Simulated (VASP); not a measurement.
Crystal: BAs.

```xyz
2
Lattice="0.0003 2.3422 2.3125 2.4066 -0.1216 2.4345 2.3168 2.3743 -0.0318" Properties=species:S:1:pos:R:3 pbc="T T T"
As    3.5428    3.4461    3.5364
B     0.0000    0.0000    0.0000
```

The cell isn't the ideal one: cell strained at random at fixed volume.

- Program: VASP 6.6.1
- Task: relaxation of the atoms
- Functional: RPBE
- Dispersion: D3(BJ)
- Potentials or basis: VASP PAW PBE potentials, release 64 (As, B)
- Cutoff: 520 eV
- k mesh: 7 × 7 × 7
- Occupations: gaussian, width 0.01 eV
- Spin: spin-orbit coupling, no magnetisation

At the start: pressure -11.6 GPa; volume 13.63 Å³/atom.

Problem. Where does the relaxation end?

Solution. Over 4 steps the energy falls by 4.6 meV/atom; space group Cm (No. 8, to 0.05 Å).

Step by step:
| step | energy change (eV) | largest force (eV/Å) | pressure (GPa) |
| --- | --- | --- | --- |
| 1 | 0.0000 | 0.5277 | -11.57 |
| 2 | -0.0085 | 0.1485 | -12.02 |
| 3 | -0.0092 | 0.0606 | -12.16 |
| 4 | -0.0093 | 0.0086 | -12.18 |

Final structure:
```xyz
2
Lattice="0.0003 2.3422 2.3125 2.4066 -0.1216 2.4345 2.3168 2.3743 -0.0318" Properties=species:S:1:pos:R:3 pbc="T T T"
As    3.5428    3.4461    3.5364
B     0.0295    2.3285    2.3263
```

Caveat: the PAW data sets were made with another functional, which shifts forces and pressure a little.

The RPBE+D3(BJ) relaxation with spin-orbit coupling behind this (2 atoms in its input) took 12 min of wall time on one MPI rank of Intel Xeon Platinum 8488C (Sapphire Rapids). Launch command: `mpirun -np 1 vasp_ncl > vasp.out`. The host was shared with other jobs, which can slow a run.
